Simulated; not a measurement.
# Band structure of YZn

```
Y Zn
1.0
     3.56237    0.00000    0.00000
     0.00000    3.56237    0.00000
     0.00000    0.00000    3.56237
Y Zn
1 1
Cartesian
  0.0000 0.0000 0.0000
  1.7812 1.7812 1.7812
```

Atoms are numbered in the order listed.

The cell is the one relaxed in the Materials Project (mp-2516), not relaxed further here; entries there can be hypothetical.

Spin polarisation is left out, and whether a magnetic state lies lower isn't shown here.

Level of theory: DFT, PBEsol, all-electron LAPW, Dirac equation with spin-orbit coupling.

Numerical set-up: a Γ-centred 10×10×10 k mesh, Fermi–Dirac smearing of 0.05 eV, basis error target 0.5 meV/atom, no spin polarisation.

Points in fractions of the reciprocal vectors of this cell: Γ (0, 0, 0), X (0, 0.5, 0), M (0.5, 0.5, 0), R (0.5, 0.5, 0.5). The path joins them by straight lines in the order Γ–X–M–Γ–R–X–R–M; legs that retrace an earlier one aren't tabulated. Energies are in eV from the Fermi level.

Question: Metal or insulator at this level of theory?

Answer: No gap opens: metallic or semimetallic.

Question: Tabulate bands 44 to 51, counted from the lowest band of the run, along the path.

Answer: 
```json
{"k (1/Å)": "0.00", "point": "Γ", "band 44": "-6.68", "band 45": "-0.04", "band 46": "-0.04", "band 47": "-0.04", "band 48": "-0.04", "band 49": "4.27", "band 50": "4.27", "band 51": "4.27"}
{"k (1/Å)": "0.18", "point": "", "band 44": "-6.68", "band 45": "-0.07", "band 46": "-0.07", "band 47": "-0.01", "band 48": "-0.01", "band 49": "3.42", "band 50": "3.42", "band 51": "3.52"}
{"k (1/Å)": "0.35", "point": "", "band 44": "-6.45", "band 45": "-0.40", "band 46": "-0.40", "band 47": "0.09", "band 48": "0.09", "band 49": "2.58", "band 50": "2.58", "band 51": "2.66"}
{"k (1/Å)": "0.53", "point": "", "band 44": "-5.76", "band 45": "-1.29", "band 46": "-1.29", "band 47": "0.23", "band 48": "0.23", "band 49": "1.94", "band 50": "1.94", "band 51": "2.01"}
{"k (1/Å)": "0.71", "point": "", "band 44": "-4.87", "band 45": "-2.47", "band 46": "-2.47", "band 47": "0.35", "band 48": "0.35", "band 49": "1.53", "band 50": "1.53", "band 51": "1.59"}
{"k (1/Å)": "0.88", "point": "X", "band 44": "-4.07", "band 45": "-3.38", "band 46": "-3.38", "band 47": "0.40", "band 48": "0.40", "band 49": "1.39", "band 50": "1.39", "band 51": "1.45"}
{"k (1/Å)": "1.06", "point": "", "band 44": "-4.07", "band 45": "-3.19", "band 46": "-3.19", "band 47": "0.51", "band 48": "0.51", "band 49": "1.23", "band 50": "1.23", "band 51": "1.53"}
{"k (1/Å)": "1.23", "point": "", "band 44": "-4.06", "band 45": "-2.66", "band 46": "-2.66", "band 47": "0.77", "band 48": "0.77", "band 49": "0.81", "band 50": "0.81", "band 51": "1.81"}
{"k (1/Å)": "1.41", "point": "", "band 44": "-4.02", "band 45": "-1.88", "band 46": "-1.88", "band 47": "0.32", "band 48": "0.32", "band 49": "0.99", "band 50": "0.99", "band 51": "2.22"}
{"k (1/Å)": "1.59", "point": "", "band 44": "-3.98", "band 45": "-0.95", "band 46": "-0.95", "band 47": "-0.04", "band 48": "-0.04", "band 49": "0.75", "band 50": "0.75", "band 51": "2.63"}
{"k (1/Å)": "1.76", "point": "M", "band 44": "-3.95", "band 45": "-0.21", "band 46": "-0.21", "band 47": "-0.12", "band 48": "-0.12", "band 49": "0.17", "band 50": "0.17", "band 51": "2.80"}
{"k (1/Å)": "2.01", "point": "", "band 44": "-4.07", "band 45": "-1.10", "band 46": "-1.10", "band 47": "-0.14", "band 48": "-0.14", "band 49": "1.01", "band 50": "1.01", "band 51": "2.59"}
{"k (1/Å)": "2.26", "point": "", "band 44": "-4.81", "band 45": "-1.10", "band 46": "-1.10", "band 47": "-0.08", "band 48": "-0.08", "band 49": "1.31", "band 50": "1.31", "band 51": "2.33"}
{"k (1/Å)": "2.51", "point": "", "band 44": "-5.90", "band 45": "-0.28", "band 46": "-0.28", "band 47": "-0.05", "band 48": "-0.05", "band 49": "1.48", "band 50": "1.48", "band 51": "2.50"}
{"k (1/Å)": "2.76", "point": "", "band 44": "-6.67", "band 45": "-0.04", "band 46": "-0.04", "band 47": "-0.01", "band 48": "-0.01", "band 49": "2.76", "band 50": "2.76", "band 51": "3.23"}
{"k (1/Å)": "3.01", "point": "Γ", "band 44": "-6.68", "band 45": "-0.04", "band 46": "-0.04", "band 47": "-0.04", "band 48": "-0.04", "band 49": "4.27", "band 50": "4.27", "band 51": "4.27"}
{"k (1/Å)": "3.32", "point": "", "band 44": "-6.58", "band 45": "-0.01", "band 46": "-0.01", "band 47": "0.01", "band 48": "0.01", "band 49": "2.34", "band 50": "2.34", "band 51": "3.31"}
{"k (1/Å)": "3.62", "point": "", "band 44": "-5.45", "band 45": "-0.01", "band 46": "-0.01", "band 47": "0.03", "band 48": "0.03", "band 49": "1.02", "band 50": "1.02", "band 51": "2.24"}
{"k (1/Å)": "3.93", "point": "", "band 44": "-4.15", "band 45": "-0.69", "band 46": "-0.69", "band 47": "-0.64", "band 48": "-0.64", "band 49": "1.28", "band 50": "1.28", "band 51": "2.39"}
{"k (1/Å)": "4.23", "point": "", "band 44": "-2.95", "band 45": "-1.55", "band 46": "-1.55", "band 47": "-1.52", "band 48": "-1.52", "band 49": "1.21", "band 50": "1.21", "band 51": "3.58"}
{"k (1/Å)": "4.54", "point": "R", "band 44": "-1.91", "band 45": "-1.87", "band 46": "-1.87", "band 47": "-1.87", "band 48": "-1.87", "band 49": "-0.47", "band 50": "-0.47", "band 51": "4.98"}
{"k (1/Å)": "4.79", "point": "", "band 44": "-2.70", "band 45": "-1.68", "band 46": "-1.68", "band 47": "-1.65", "band 48": "-1.65", "band 49": "0.82", "band 50": "0.82", "band 51": "3.69"}
{"k (1/Å)": "5.04", "point": "", "band 44": "-3.51", "band 45": "-1.46", "band 46": "-1.46", "band 47": "-0.99", "band 48": "-0.99", "band 49": "2.36", "band 50": "2.36", "band 51": "2.47"}
{"k (1/Å)": "5.29", "point": "", "band 44": "-3.93", "band 45": "-2.12", "band 46": "-2.12", "band 47": "-0.04", "band 48": "-0.04", "band 49": "1.31", "band 50": "1.31", "band 51": "2.54"}
{"k (1/Å)": "5.54", "point": "", "band 44": "-4.06", "band 45": "-3.01", "band 46": "-3.01", "band 47": "0.63", "band 48": "0.63", "band 49": "0.95", "band 50": "0.95", "band 51": "1.74"}
{"k (1/Å)": "5.79", "point": "X", "band 44": "-4.07", "band 45": "-3.38", "band 46": "-3.38", "band 47": "0.40", "band 48": "0.40", "band 49": "1.39", "band 50": "1.39", "band 51": "1.45"}
{"k (1/Å)": "7.03", "point": "R", "band 44": "-1.91", "band 45": "-1.87", "band 46": "-1.87", "band 47": "-1.87", "band 48": "-1.87", "band 49": "-0.47", "band 50": "-0.47", "band 51": "4.98"}
{"k (1/Å)": "7.21", "point": "", "band 44": "-2.41", "band 45": "-1.78", "band 46": "-1.78", "band 47": "-1.76", "band 48": "-1.76", "band 49": "0.29", "band 50": "0.29", "band 51": "3.84"}
{"k (1/Å)": "7.39", "point": "", "band 44": "-3.08", "band 45": "-1.43", "band 46": "-1.43", "band 47": "-1.43", "band 48": "-1.43", "band 49": "1.68", "band 50": "1.68", "band 51": "2.34"}
{"k (1/Å)": "7.56", "point": "", "band 44": "-3.58", "band 45": "-0.94", "band 46": "-0.94", "band 47": "-0.92", "band 48": "-0.92", "band 49": "1.17", "band 50": "1.17", "band 51": "3.30"}
{"k (1/Å)": "7.74", "point": "", "band 44": "-3.86", "band 45": "-0.45", "band 46": "-0.45", "band 47": "-0.38", "band 48": "-0.38", "band 49": "0.42", "band 50": "0.42", "band 51": "3.07"}
{"k (1/Å)": "7.91", "point": "M", "band 44": "-3.95", "band 45": "-0.21", "band 46": "-0.21", "band 47": "-0.12", "band 48": "-0.12", "band 49": "0.17", "band 50": "0.17", "band 51": "2.80"}
```

Time and hardware: the run behind this (2 atoms in its input) took 2.1 min of wall time on one thread (processor not recorded). The command was `dft run input.yaml --threads 1 --pin off --max-ram 2048MiB --backend cpu --events-out ev --progress --plain --runs-dir out`. The program was a development build.
